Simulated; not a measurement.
A plane-wave DFT run (scalar-relativistic PAW potentials unless the input names others): input and command.

```yaml
crystal:
  lattice:
    - [-0.0792421425, 1.8972445358, 1.9118050645]
    - [1.895696763, -0.1010256107, 1.9335885326]
    - [1.8602890731, 1.883620314, -0.0656179208]
  atoms:
    - { symbol: Si, position: [0.0, 0.0, 0.0] }
basis:
  ecutwfc: 420
kpoints:
  mp_grid: { grid: [16, 16, 16] }
hamiltonian:
  xc: pbe
scf:
  max_iter: 75
output:
  forces: true
  eigenvalues: true
  stress: true
```

```bash
dft run input.yaml --threads 1 --pin off --max-ram 1331MiB --backend cpu --events-out ev --progress --plain --runs-dir out
```

Problem. What is wrong with this input?

Solution. The program refuses it, because of no occupation method (scf.occupations: {"method": "gaussian", "width": 0.1} → not typed). With the sound run's settings it is accepted.

Abridged log:
```
Error: YAML parse error: `scf.occupations.method` is required: fixed only where the cell keeps a band gap throughout the run, explicit beside scf.occupations.values (under evaluate: without them), else a smearing such as fermi_dirac (scf.occupations.width is optional; its entry in the input reference gives the default)
```